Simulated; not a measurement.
## Cr₂B

The computed numbers are results of PBE with spin–orbit coupling (two-component spinors) in a plane-wave PAW code at 420 eV, Γ-centred 8×8×8 mesh, 0.05 eV Gaussian smearing. The datasets are the program's generated set soft_2.

```
CELL_PARAMETERS angstrom
-2.56644 2.56644 2.13916
2.56644 -2.56644 2.13916
2.56644 2.56644 -2.13916
ATOMIC_POSITIONS crystal
Cr 0.66601 0.16601 0.83203
Cr 0.16601 0.33399 0.50000
Cr 0.33399 0.83399 0.16797
Cr 0.83399 0.66601 0.50000
B 0.25000 0.25000 0.00000
B 0.75000 0.75000 0.00000
```

The chain of runs began from a cell as deposited in COD, expanded in volume.

Magnetic state: non-magnetic, site spin moments none.

The run above is the reference. The same cell was run again with other input settings; several of them aren't fit for production, so the rows show the settings' effect and aren't properties of the material.

```tsv
keys changed	outcome	ΔE (meV/atom)	P (GPa)	gap on the mesh (eV)	cell moment (μB)	largest force component (eV/Å)	SCF iterations	rough core-seconds	new warnings
none (reference)	converged	0.0	0.0	metal	0.00	0.005	–	–	–
scf.n_extra_bands: 32; scf.lower_state_search: "off"	converged	0.0	0.0	metal	0.00	0.005	20	270	–
```

ΔE is the energy with the smearing extrapolated to zero. It is left out where the change alters the Hamiltonian or the spin treatment. The varied runs start from atomic densities (corrected by the program's trained start where that serves), with the default search for lower states unless a row changes it.

(1) What happens with these changes: basis.ecutrho_ratio: 4 → 12; scf.occupations.width: 0.05 → null; scf.occupations.method: "gaussian" → "tetrahedron_uncorrected"?

(2) What happens with these changes: kpoints.mp_grid.shift: [0.5, 0.5, 0.5]; basis.ecutwfc: 420 → "500 eV"?

Answers:

(1) outcome converged, ΔE (meV/atom) 4.9, P (GPa) 0.2, gap on the mesh (eV) metal, cell moment (μB) 0.00, largest force component (eV/Å) 0.011, SCF iterations 20, rough core-seconds 400, new warnings band table not solved further.

(2) outcome converged, ΔE (meV/atom) -2.8, P (GPa) -0.1, gap on the mesh (eV) metal, cell moment (μB) 0.00, largest force component (eV/Å) 0.008, SCF iterations 19, rough core-seconds 260.

1 further run (cut off, refused for memory, with changed atoms or starts, or in doubt) is left out.

Of the reference: The starting moments died out; a magnetic state reached from other starts isn't excluded.

Hardware used for the timed runs behind this: 4 threads of Arm Neoverse V2. The hosts were shared, and the program was a development build.
